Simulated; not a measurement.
LiHg, DFT, r2SCAN, PAW with the program's default frozen-core files, scalar-relativistic, run on 1 thread of Arm Neoverse V1 on a shared host.

The cell is COD entry 9008816, as deposited and not checked against the literature; nothing was relaxed. The listed cell was then made from it by scaling, straining or moving an atom.

Command: `dft run input.yaml --threads 1 --pin off --max-ram 2048MiB --backend cpu --events-out ev --progress --plain --runs-dir out`

```yaml
crystal:
  lattice:
    - [3.2425756353, 0.0, 0.0]
    - [0.0, 3.2425756353, 0.0]
    - [0.0, 0.0, 3.2425756353]
  atoms:
    - { symbol: Li, position: [0.0, 0.0, 0.0] }
    - { symbol: Hg, position: [0.5, 0.5, 0.5] }
kpoints:
  mp_grid: { grid: [12, 12, 12] }
scf:
  occupations: { method: fermi_dirac, width: 0.05 }
hamiltonian:
  xc: r2scan
  pseudopotentials: { kind: paw }
output:
  forces: true
  stress: true
  eigenvalues: true
  efg: { contact_densities: true }
```

Q: How large is the problem that the program sets up?

A: 84 irreducible k-points, 847 plane waves at Γ, 16 bands.

Q: About how long does it take?

A: 7.3 s of wall time for 6 SCF iterations. Times on shared machines scatter by tens of per cent.

Q: And the same cell and mesh by full-potential LAPW, asked for forces, stress, eigenvalues, on the same hardware?

A: 20 s.
